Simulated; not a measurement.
## NaScSe$_{2}$: frozen-core PAW against all-electron methods

```yaml
crystal:
  lattice:
    - [1.95955, 1.13135, 6.90267]
    - [-1.95955, 1.13135, 6.90267]
    - [0.00000, -2.26269, 6.90267]
  atoms:
    - { symbol: Na, position: [0.00000, 0.00000, 0.00000] }
    - { symbol: Sc, position: [0.50000, 0.50000, 0.50000] }
    - { symbol: Se, position: [0.23958, 0.23958, 0.23958] }
    - { symbol: Se, position: [0.76042, 0.76042, 0.76042] }
```

Atoms are numbered in the order listed.

The cell is COD entry 7062019, as deposited and not checked against the literature; nothing was relaxed.

Levels of theory: DFT, PBEsol, PAW with the program's default frozen-core files, scalar-relativistic; DFT, PBEsol, all-electron LAPW, scalar-relativistic.

For PAW: a Γ-centred 7×7×7 k mesh, Fermi–Dirac smearing of 0.02 eV, cutoff 420 eV, no spin polarisation; the PAW files were made with PBE, and the program remakes their frozen cores for this functional. LAPW targets a basis error of 1 meV/atom. The runs share mesh, smearing and spin set-up. Plane-wave (PAW) pressures include the program's estimate of the Pulay term.

Stress and pressure are positive in compression.

Levels count from the top of the valence band.

PAW results:

```tsv
quantity	PAW
pressure (GPa)	-1.31
stress xx (GPa)	-1.41
stress zz (GPa)	-1.11
force on Se3, z (eV/Å)	-0.112
band gap (eV)	1.207
highest filled level at H2 (eV)	-1.591
lowest empty level at H2 (eV)	2.189
highest filled level at S2 (eV)	-1.619
lowest empty level at S2 (eV)	2.203
highest filled level at T (eV)	-0.100
lowest empty level at T (eV)	1.906
```

What does full-potential LAPW give for the same quantities?


```tsv
quantity	LAPW
pressure (GPa)	-1.30
stress xx (GPa)	-1.41
stress zz (GPa)	-1.10
force on Se3, z (eV/Å)	-0.112
band gap (eV)	1.206
highest filled level at H2 (eV)	-1.591
lowest empty level at H2 (eV)	2.188
highest filled level at S2 (eV)	-1.619
lowest empty level at S2 (eV)	2.202
highest filled level at T (eV)	-0.100
lowest empty level at T (eV)	1.905
```

Run times: of two timed runs behind this (inputs of 4 atoms), the shorter took 26 s of wall time and the longer 32 s, on one thread of Intel Xeon 6975P-C (Granite Rapids). Launch command: `dft run input.yaml --threads 1 --pin off --max-ram 4096MiB --backend cpu --events-out ev --progress --plain --runs-dir out`. The hosts were shared, and the program was a development build.
